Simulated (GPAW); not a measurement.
# MgS (F-43m) in GPAW: settings compared

One crystal, MgS, is run at these levels: PBEsol, PBE; tasks: relaxation of cell and atoms, single point.

All numbers are computed with GPAW 26.7.0; they aren't measurements. Logs are shortened: lines on timing, memory, paths and dates and some standing lists are left out, and cuts for length are marked. The log counts tension as positive stress, the text compression.

## Step 1: The crystal as given

It takes space group F-43m (No. 216, cubic). The conventional cell has a = 5.666 Å, b = 5.666 Å, c = 5.666 Å, α = 90.00°, β = 90.00°, γ = 90.00°. Around S (site symmetry -43m) lie 4 Mg at 2.45 Å. Around Mg (site symmetry -43m) lie 4 S at 2.45 Å.

The cell comes from a database or a generator and needn't be the stable form of this composition.

## Step 2: Relaxation of cell and atoms, PBEsol, target pressure 30 GPa, at which the enthalpy is minimised

run.py

```python
from ase import Atoms
from ase.filters import FrechetCellFilter
from ase.io import write
from ase.optimize import BFGS
from ase.units import GPa
from gpaw import GPAW, PW, setup_paths

setup_paths.insert(0, '.')

atoms = Atoms(['S', 'Mg'],
              cell=[[0.0, 2.8331200468, 2.8331200468],
                    [2.8331200468, 0.0, 2.8331200468],
                    [2.8331200468, 2.8331200468, 0.0]],
              scaled_positions=[[0.25, 0.25, 0.25],
                                [0.0, 0.0, 0.0]],
              pbc=True)

calc = GPAW(mode=PW(800),
            xc='PBEsol',
            kpts={'size': (8, 8, 8), 'gamma': True},
            occupations={'name': 'fermi-dirac', 'width': 0.05},
            nbands=16,
            convergence={'density': 1e-05, 'forces': 0.0001},
            maxiter=150,
            txt='gpaw.txt')
atoms.calc = calc
opt = BFGS(FrechetCellFilter(atoms, scalar_pressure=30 * GPa), trajectory='relax.traj', logfile='-')
done = opt.run(fmax=0.02, steps=60)
calc.write('gs.gpw')
write('result.traj', atoms)
print('Converged:', done)
print('Cell:', atoms.cell.cellpar().round(4))
print('Volume:', round(atoms.get_volume(), 4))
print(atoms.get_scaled_positions().round(5))
```

Potentials or basis: PAW data sets generated in the run's folder for this functional, pw.

Command:

```sh
gpaw-setup -f PBEsol Mg S
OMP_NUM_THREADS=1 python run.py
```

gpaw.txt:

```text
__  _  _
 | _ |_)|_||  |
 |__||  | ||/\| - 26.7.0

Input parameters:
  mode=PW(ecut=800.0),
  convergence={'density': 1e-05, 'forces': 0.0001},
  kpts=MonkhorstPack(size=(8, 8, 8), gamma=True),
  maxiter=150,
  nbands=16,
  occupations=Occupations(name='fermi-dirac', width=0.05),
  xc=XC(name='PBEsol')

Diagonalizing LCAO Hamiltonian
Converting LCAO to pw mode

           S

       Mg

Atoms  # Å, Bohr magnetons
|   | symbol |        x |        y |        z |    initial magnetic moments |
|---|--------|----------|----------|----------|-----------------------------|
| 0 |      S | 1.416560 | 1.416560 | 1.416560 | ( 0.0000,  0.0000,  0.0000) |
| 1 |     Mg | 0.000000 | 0.000000 | 0.000000 | ( 0.0000,  0.0000,  0.0000) |

Unit cell  # Å
| periodic |        x |        y |        z |  lengths |    angles |
|----------|----------|----------|----------|----------|-----------|
|      yes | 0.000000 | 2.833120 | 2.833120 | 4.006637 | 60.000000 |
|      yes | 2.833120 | 0.000000 | 2.833120 | 4.006637 | 60.000000 |
|      yes | 2.833120 | 2.833120 | 0.000000 | 4.006637 | 60.000000 |

Number of symmetries: 24
Symmetry operations  # r_c * U_cc + t_c -> r_c
|    | kind |            matrix            |
|----|------|------------------------------|
|  0 |  E   |  1, 0, 0,  0, 1, 0,  0, 0, 1 |
|  1 |  σ   |  1, 0, 0,  0, 0, 1,  0, 1, 0 |
|  2 |  σ   |  1, 0,-1,  0, 1,-1,  0, 0,-1 |
|  3 |  C3  |  1, 0,-1,  0, 0,-1,  0, 1,-1 |
|  4 |  C3  |  1,-1, 0,  0,-1, 1,  0,-1, 0 |
|  5 |  σ   |  1,-1, 0,  0,-1, 0,  0,-1, 1 |
|  6 |  σ   |  0, 1, 0,  1, 0, 0,  0, 0, 1 |
|  7 |  C3  |  0, 1, 0,  0, 0, 1,  1, 0, 0 |
|  8 |  C2  |  0, 1,-1,  1, 0,-1,  0, 0,-1 |
|  9 |  S4  |  0, 1,-1,  0, 0,-1,  1, 0,-1 |
| 10 |  C3  |  0, 0, 1,  1, 0, 0,  0, 1, 0 |
| 11 |  σ   |  0, 0, 1,  0, 1, 0,  1, 0, 0 |
| 12 |  S4  |  0, 0,-1,  1, 0,-1,  0, 1,-1 |
| 13 |  C3  |  0, 0,-1,  0, 1,-1,  1, 0,-1 |
| 14 |  S4  |  0,-1, 1,  1,-1, 0,  0,-1, 0 |
| 15 |  C2  |  0,-1, 1,  0,-1, 0,  1,-1, 0 |
| 16 |  C3  |  0,-1, 0,  1,-1, 0,  0,-1, 1 |
| 17 |  S4  |  0,-1, 0,  0,-1, 1,  1,-1, 0 |
| 18 |  S4  | -1, 1, 0, -1, 0, 1, -1, 0, 0 |
| 19 |  C3  | -1, 1, 0, -1, 0, 0, -1, 0, 1 |
| 20 |  C3  | -1, 0, 1, -1, 1, 0, -1, 0, 0 |
| 21 |  S4  | -1, 0, 1, -1, 0, 0, -1, 1, 0 |
[... 166 lines left out ...]
Fermi level: 2.699
Eigenvalues  # (at kpt = [0.000, 0.000, 0.000])
| band index |      eig [eV] | occ [0-2] |
|------------|---------------|-----------|
|          0 |       -71.876 |     2.000 |
|          1 |       -38.849 |     2.000 |
|          2 |       -38.849 |     2.000 |
|          3 |       -38.849 |     2.000 |
|          4 |        -9.575 |     2.000 |
|          5 |         1.690 |     2.000 |
[... 8 lines left out ...]
|         14 |        15.265 |     0.000 |
|         15 |        15.437 |     0.000 |

Gap: 3.281 eV
Transition (v -> c):
  (s=0, k=0, n=7, [0.00, 0.00, 0.00]) -> (s=0, k=0, n=8, [0.00, 0.00, 0.00])
No difference between direct/indirect transitions

Stress tensor  # eV/Ang^3
|        x |        y |        z |
|----------|----------|----------|
| 0.002338 | 0.000000 | 0.000000 |
| 0.000000 | 0.002338 | 0.000000 |
| 0.000000 | 0.000000 | 0.002338 |

Forces  # eV/Ang
|       x |       y |        z |
|---------|---------|----------|
| 0.00000 | 0.00000 | -0.00000 |  # S    0
| 0.00000 | 0.00000 |  0.00000 |  # Mg   1

Interpolating wave functions to new cell

           S

       Mg

Atoms  # Å, Bohr magnetons
|   | symbol |         x |        y |        z |    initial magnetic moments |
|---|--------|-----------|----------|----------|-----------------------------|
| 0 |      S |  1.373603 | 1.373603 | 1.373603 | ( 0.0000,  0.0000,  0.0000) |
| 1 |     Mg | -0.000000 | 0.000000 | 0.000000 | ( 0.0000,  0.0000,  0.0000) |

Unit cell  # Å
| periodic |         x |         y |         z |  lengths |    angles |
|----------|-----------|-----------|-----------|----------|-----------|
|      yes | -0.000000 |  2.747206 |  2.747206 | 3.885136 | 60.000000 |
|      yes |  2.747206 | -0.000000 |  2.747206 | 3.885136 | 60.000000 |
[... 45 lines left out ...]
[... 209 lines left out ...]
           S

       Mg

Atoms  # Å, Bohr magnetons
|   | symbol |        x |        y |        z |    initial magnetic moments |
|---|--------|----------|----------|----------|-----------------------------|
| 0 |      S | 1.285585 | 1.285585 | 1.285585 | ( 0.0000,  0.0000,  0.0000) |
| 1 |     Mg | 0.000000 | 0.000000 | 0.000000 | ( 0.0000,  0.0000,  0.0000) |

Unit cell  # Å
| periodic |         x |        y |         z |  lengths |    angles |
|----------|-----------|----------|-----------|----------|-----------|
|      yes | -0.000000 | 2.571171 |  2.571171 | 3.636184 | 60.000000 |
|      yes |  2.571171 | 0.000000 |  2.571171 | 3.636184 | 60.000000 |
|      yes |  2.571171 | 2.571171 | -0.000000 | 3.636184 | 60.000000 |

Number of symmetries: 24
Symmetry operations  # r_c * U_cc + t_c -> r_c
|    | kind |            matrix            |
|----|------|------------------------------|
|  0 |  E   |  1, 0, 0,  0, 1, 0,  0, 0, 1 |
|  1 |  σ   |  1, 0, 0,  0, 0, 1,  0, 1, 0 |
|  2 |  σ   |  1, 0,-1,  0, 1,-1,  0, 0,-1 |
|  3 |  C3  |  1, 0,-1,  0, 0,-1,  0, 1,-1 |
|  4 |  C3  |  1,-1, 0,  0,-1, 1,  0,-1, 0 |
|  5 |  σ   |  1,-1, 0,  0,-1, 0,  0,-1, 1 |
|  6 |  σ   |  0, 1, 0,  1, 0, 0,  0, 0, 1 |
|  7 |  C3  |  0, 1, 0,  0, 0, 1,  1, 0, 0 |
|  8 |  C2  |  0, 1,-1,  1, 0,-1,  0, 0,-1 |
|  9 |  S4  |  0, 1,-1,  0, 0,-1,  1, 0,-1 |
| 10 |  C3  |  0, 0, 1,  1, 0, 0,  0, 1, 0 |
| 11 |  σ   |  0, 0, 1,  0, 1, 0,  1, 0, 0 |
| 12 |  S4  |  0, 0,-1,  1, 0,-1,  0, 1,-1 |
| 13 |  C3  |  0, 0,-1,  0, 1,-1,  1, 0,-1 |
| 14 |  S4  |  0,-1, 1,  1,-1, 0,  0,-1, 0 |
| 15 |  C2  |  0,-1, 1,  0,-1, 0,  1,-1, 0 |
| 16 |  C3  |  0,-1, 0,  1,-1, 0,  0,-1, 1 |
| 17 |  S4  |  0,-1, 0,  0,-1, 1,  1,-1, 0 |
| 18 |  S4  | -1, 1, 0, -1, 0, 1, -1, 0, 0 |
| 19 |  C3  | -1, 1, 0, -1, 0, 0, -1, 0, 1 |
| 20 |  C3  | -1, 0, 1, -1, 1, 0, -1, 0, 0 |
| 21 |  S4  | -1, 0, 1, -1, 0, 0, -1, 1, 0 |
[... 186 lines left out ...]
Gap: 3.299 eV
Transition (v -> c):
  (s=0, k=0, n=7, [0.00, 0.00, 0.00]) -> (s=0, k=24, n=8, [0.50, 0.50, 0.00])
Direct/indirect transitions are different
Direct gap: 4.724 eV
Transition at: (s=0, k=24, n=7, [0.50, 0.50, 0.00])

Stress tensor  # eV/Ang^3
|         x |         y |         z |
|-----------|-----------|-----------|
| -0.182456 |  0.000000 | -0.000000 |
|  0.000000 | -0.182456 | -0.000000 |
| -0.000000 | -0.000000 | -0.182456 |

Forces  # eV/Ang
|        x |       y |        z |
|----------|---------|----------|
| -0.00000 | 0.00000 | -0.00000 |  # S    0
| -0.00000 | 0.00000 |  0.00000 |  # Mg   1

Interpolating wave functions to new cell

           S

       Mg

Atoms  # Å, Bohr magnetons
|   | symbol |        x |        y |        z |    initial magnetic moments |
|---|--------|----------|----------|----------|-----------------------------|
| 0 |      S | 1.283606 | 1.283606 | 1.283606 | ( 0.0000,  0.0000,  0.0000) |
| 1 |     Mg | 0.000000 | 0.000000 | 0.000000 | ( 0.0000,  0.0000,  0.0000) |

Unit cell  # Å
| periodic |         x |        y |        z |  lengths |    angles |
|----------|-----------|----------|----------|----------|-----------|
|      yes | -0.000000 | 2.567212 | 2.567212 | 3.630586 | 60.000000 |
|      yes |  2.567212 | 0.000000 | 2.567212 | 3.630586 | 60.000000 |
|      yes |  2.567212 | 2.567212 | 0.000000 | 3.630586 | 60.000000 |

Number of symmetries: 24
Symmetry operations  # r_c * U_cc + t_c -> r_c
|    | kind |            matrix            |
|----|------|------------------------------|
|  0 |  E   |  1, 0, 0,  0, 1, 0,  0, 0, 1 |
|  1 |  σ   |  1, 0, 0,  0, 0, 1,  0, 1, 0 |
|  2 |  σ   |  1, 0,-1,  0, 1,-1,  0, 0,-1 |
|  3 |  C3  |  1, 0,-1,  0, 0,-1,  0, 1,-1 |
|  4 |  C3  |  1,-1, 0,  0,-1, 1,  0,-1, 0 |
|  5 |  σ   |  1,-1, 0,  0,-1, 0,  0,-1, 1 |
|  6 |  σ   |  0, 1, 0,  1, 0, 0,  0, 0, 1 |
|  7 |  C3  |  0, 1, 0,  0, 0, 1,  1, 0, 0 |
|  8 |  C2  |  0, 1,-1,  1, 0,-1,  0, 0,-1 |
|  9 |  S4  |  0, 1,-1,  0, 0,-1,  1, 0,-1 |
| 10 |  C3  |  0, 0, 1,  1, 0, 0,  0, 1, 0 |
| 11 |  σ   |  0, 0, 1,  0, 1, 0,  1, 0, 0 |
| 12 |  S4  |  0, 0,-1,  1, 0,-1,  0, 1,-1 |
| 13 |  C3  |  0, 0,-1,  0, 1,-1,  1, 0,-1 |
| 14 |  S4  |  0,-1, 1,  1,-1, 0,  0,-1, 0 |
| 15 |  C2  |  0,-1, 1,  0,-1, 0,  1,-1, 0 |
| 16 |  C3  |  0,-1, 0,  1,-1, 0,  0,-1, 1 |
| 17 |  S4  |  0,-1, 0,  0,-1, 1,  1,-1, 0 |
| 18 |  S4  | -1, 1, 0, -1, 0, 1, -1, 0, 0 |
| 19 |  C3  | -1, 1, 0, -1, 0, 0, -1, 0, 1 |
| 20 |  C3  | -1, 0, 1, -1, 1, 0, -1, 0, 0 |
| 21 |  S4  | -1, 0, 1, -1, 0, 0, -1, 1, 0 |
[... 192 lines left out ...]
Stress tensor  # eV/Ang^3
|         x |         y |         z |
|-----------|-----------|-----------|
| -0.187135 | -0.000000 |  0.000000 |
| -0.000000 | -0.187135 |  0.000000 |
|  0.000000 |  0.000000 | -0.187135 |

Forces  # eV/Ang
|        x |        y |        z |
|----------|----------|----------|
| -0.00000 |  0.00000 | -0.00000 |  # S    0
|  0.00000 | -0.00000 |  0.00000 |  # Mg   1

# Writing to gs.gpw (mode='')
```

Wall time 86 s (1 thread of Arm Neoverse V1, shared host); peak memory 0.23 GiB.

What came out:

* Free energy: -8.1806 eV
* Relaxed volume: 16.92 Å³/atom
* Relaxed cell: a = 3.631 Å, b = 3.631 Å, c = 3.631 Å, α = 60.00°, β = 60.00°, γ = 60.00°
* Space group after relaxing (to 0.05 Å): F-43m (No. 216)
* Energy change on relaxing (the enthalpy is what falls): +417.5 meV/atom
* Ionic steps: 5
* Pressure after relaxing: 30.0 GPa
* Band gap on the k mesh: 3.29 eV, indirect (least direct gap 4.72 eV)

Step by step:
```tsv
step	energy change (eV)	largest force (eV/Å)	pressure (GPa)	volume (Å³)
1	0.0000	0.0000	-0.37	45.48
2	0.0642	0.0000	5.92	41.47
3	1.0938	0.0000	36.51	32.59
4	0.8059	0.0000	29.23	34.00
5	0.8349	0.0000	29.98	33.84
```

Final structure:
```
S Mg
1.0
     0.00000    2.56721    2.56721
     2.56721    0.00000    2.56721
     2.56721    2.56721    0.00000
S Mg
1 1
Direct
  0.25000 0.25000 0.25000
  0.00000 0.00000 0.00000
```

Caveat: the real-space grid changes only in steps as the cell moves; the volume moved by over 15 % at a fixed basis, so the end points are rough.

## Step 3: Single point, PBE

run.py

```python
import spglib
from ase import Atoms
from ase.dft.bandgap import bandgap
from ase.io import read, write
from ase.units import GPa
from gpaw import GPAW, PW

atoms = read('MgS.cif')
cell, positions, numbers = spglib.find_primitive(
    (atoms.cell[:], atoms.get_scaled_positions(), atoms.numbers), symprec=1e-4)
atoms = Atoms(numbers, cell=cell, scaled_positions=positions, pbc=True)

calc = GPAW(mode=PW(550),
            xc='PBE',
            kpts={'size': (7, 7, 7), 'gamma': True},
            occupations={'name': 'fermi-dirac', 'width': 0.05},
            setups={'S': 'v3'},
            nbands=-8,
            maxiter=120,
            txt='gpaw.txt')
atoms.calc = calc
energy = atoms.get_potential_energy()
forces = atoms.get_forces()
stress = atoms.get_stress()
calc.write('gs.gpw')
write('result.traj', atoms)
print(f'Energy: {energy:.6f} eV')
print('Forces (eV/A):')
print(forces.round(4))
print('Stress (GPa):', (stress / GPa).round(3))
print('Fermi level:', round(calc.get_fermi_level(), 4), 'eV')
print(f'Gap: {bandgap(calc)[0]:.4f} eV, direct: {bandgap(calc, direct=True)[0]:.4f} eV')
```

MgS.cif

```cif
data_MgS
_cell_length_a 5.66624009
_cell_length_b 5.66624009
_cell_length_c 5.66624009
_cell_angle_alpha 90.00000000
_cell_angle_beta 90.00000000
_cell_angle_gamma 90.00000000
_space_group_name_H-M_alt 'F-43m'
_space_group_name_Hall 'F -4 2 3'
_space_group_IT_number 216
loop_
_space_group_symop_operation_xyz
'x,y,z'
'y,-x,-z'
'-x,-y,z'
'-y,x,-z'
'x,-y,-z'
'y,x,z'
'-x,y,-z'
'-y,-x,z'
'z,x,y'
'-z,y,-x'
'z,-x,-y'
'-z,-y,x'
'-z,x,-y'
'z,y,x'
'-z,-x,y'
'z,-y,-x'
'y,z,x'
'-x,-z,y'
'-y,z,-x'
'x,-z,-y'
'-y,-z,x'
'x,z,y'
'y,-z,-x'
'-x,z,-y'
'x,y+1/2,z+1/2'
'y,-x+1/2,-z+1/2'
'-x,-y+1/2,z+1/2'
'-y,x+1/2,-z+1/2'
'x,-y+1/2,-z+1/2'
'y,x+1/2,z+1/2'
'-x,y+1/2,-z+1/2'
'-y,-x+1/2,z+1/2'
'z,x+1/2,y+1/2'
'-z,y+1/2,-x+1/2'
'z,-x+1/2,-y+1/2'
'-z,-y+1/2,x+1/2'
'-z,x+1/2,-y+1/2'
'z,y+1/2,x+1/2'
'-z,-x+1/2,y+1/2'
'z,-y+1/2,-x+1/2'
'y,z+1/2,x+1/2'
'-x,-z+1/2,y+1/2'
'-y,z+1/2,-x+1/2'
'x,-z+1/2,-y+1/2'
'-y,-z+1/2,x+1/2'
'x,z+1/2,y+1/2'
'y,-z+1/2,-x+1/2'
'-x,z+1/2,-y+1/2'
'x+1/2,y,z+1/2'
'y+1/2,-x,-z+1/2'
'-x+1/2,-y,z+1/2'
'-y+1/2,x,-z+1/2'
'x+1/2,-y,-z+1/2'
'y+1/2,x,z+1/2'
'-x+1/2,y,-z+1/2'
'-y+1/2,-x,z+1/2'
'z+1/2,x,y+1/2'
'-z+1/2,y,-x+1/2'
'z+1/2,-x,-y+1/2'
'-z+1/2,-y,x+1/2'
'-z+1/2,x,-y+1/2'
'z+1/2,y,x+1/2'
'-z+1/2,-x,y+1/2'
'z+1/2,-y,-x+1/2'
'y+1/2,z,x+1/2'
'-x+1/2,-z,y+1/2'
'-y+1/2,z,-x+1/2'
'x+1/2,-z,-y+1/2'
'-y+1/2,-z,x+1/2'
'x+1/2,z,y+1/2'
'y+1/2,-z,-x+1/2'
'-x+1/2,z,-y+1/2'
'x+1/2,y+1/2,z'
'y+1/2,-x+1/2,-z'
'-x+1/2,-y+1/2,z'
'-y+1/2,x+1/2,-z'
'x+1/2,-y+1/2,-z'
'y+1/2,x+1/2,z'
'-x+1/2,y+1/2,-z'
'-y+1/2,-x+1/2,z'
'z+1/2,x+1/2,y'
'-z+1/2,y+1/2,-x'
'z+1/2,-x+1/2,-y'
'-z+1/2,-y+1/2,x'
'-z+1/2,x+1/2,-y'
'z+1/2,y+1/2,x'
'-z+1/2,-x+1/2,y'
'z+1/2,-y+1/2,-x'
'y+1/2,z+1/2,x'
'-x+1/2,-z+1/2,y'
'-y+1/2,z+1/2,-x'
'x+1/2,-z+1/2,-y'
'-y+1/2,-z+1/2,x'
'x+1/2,z+1/2,y'
'y+1/2,-z+1/2,-x'
'-x+1/2,z+1/2,-y'
loop_
_atom_site_label
_atom_site_type_symbol
_atom_site_symmetry_multiplicity
_atom_site_Wyckoff_symbol
_atom_site_fract_x
_atom_site_fract_y
_atom_site_fract_z
_atom_site_occupancy
S1 S 4 d 0.2500000000 0.2500000000 0.7500000000 1
Mg1 Mg 4 a 0.0000000000 0.0000000000 0.0000000000 1
```

Potentials or basis: GPAW PAW data sets (gpaw-data 1.2.1), newer versions, pw.

Command:

```sh
OMP_NUM_THREADS=1 python run.py
```

Run time: 4.6 s. Hardware: 1 thread of AMD EPYC 9R45 (Zen 5), shared host; peak memory 0.15 GiB.

The run converged, but some of its settings lie outside the range that counts as converged, so its numbers aren't taken as properties of the crystal.

What came out:

| Item | Value |
| --- | --- |
| Free energy | -8.5452 eV |
| Pressure | 0.8 GPa |
| Band gap on the k mesh | 3.46 eV, direct |

Caveat: the cutoff is short for stress and forces, so pressures can be off by a GPa or more.

## Step 4: Single point, PBEsol

run.py

```python
from ase import Atoms
from ase.dft.bandgap import bandgap
from ase.io import write
from ase.units import GPa
from gpaw import GPAW, PW, setup_paths

setup_paths.insert(0, '.')

atoms = Atoms(['S', 'Mg'],
              cell=[[0.0, 2.8331200468, 2.8331200468],
                    [2.8331200468, 0.0, 2.8331200468],
                    [2.8331200468, 2.8331200468, 0.0]],
              scaled_positions=[[0.25, 0.25, 0.25],
                                [0.0, 0.0, 0.0]],
              pbc=True)

calc = GPAW(mode=PW(600),
            xc='PBEsol',
            kpts={'size': (7, 7, 7), 'gamma': True},
            occupations={'name': 'fermi-dirac', 'width': 0.05},
            nbands=16,
            maxiter=120,
            txt='gpaw.txt')
atoms.calc = calc
energy = atoms.get_potential_energy()
forces = atoms.get_forces()
stress = atoms.get_stress()
calc.write('gs.gpw')
write('result.traj', atoms)
print(f'Energy: {energy:.6f} eV')
print('Forces (eV/A):')
print(forces.round(4))
print('Stress (GPa):', (stress / GPa).round(3))
print('Fermi level:', round(calc.get_fermi_level(), 4), 'eV')
print(f'Gap: {bandgap(calc)[0]:.4f} eV, direct: {bandgap(calc, direct=True)[0]:.4f} eV')
```

Potentials or basis: PAW data sets generated in the run's folder for this functional, pw.

Command:

```sh
gpaw-setup -f PBEsol Mg S
OMP_NUM_THREADS=1 python run.py
```

Wall time 14 s (1 thread of AMD EPYC 7R43 (Zen 3), shared host); peak memory 0.15 GiB.

It converged, with:

```yaml
Free_energy: -9.0107 eV
Pressure: -0.4 GPa
Band_gap_on_the_k_mesh: 3.28 eV, direct
```

Levels at points of the mesh, in eV from the valence-band top:
```csv
k point,band 4,band 5,band 6,band 7,band 8,band 9,band 10,band 11,band 12
"(0.00, 0.00, 0.00)",-40.54,-11.26,0.00,0.00,0.00,3.28,7.83,7.83,7.83
```

Caveat: the cutoff is short for stress and forces, so pressures can be off by a GPa or more. As with any semilocal functional, this PBEsol gap is likely too small.
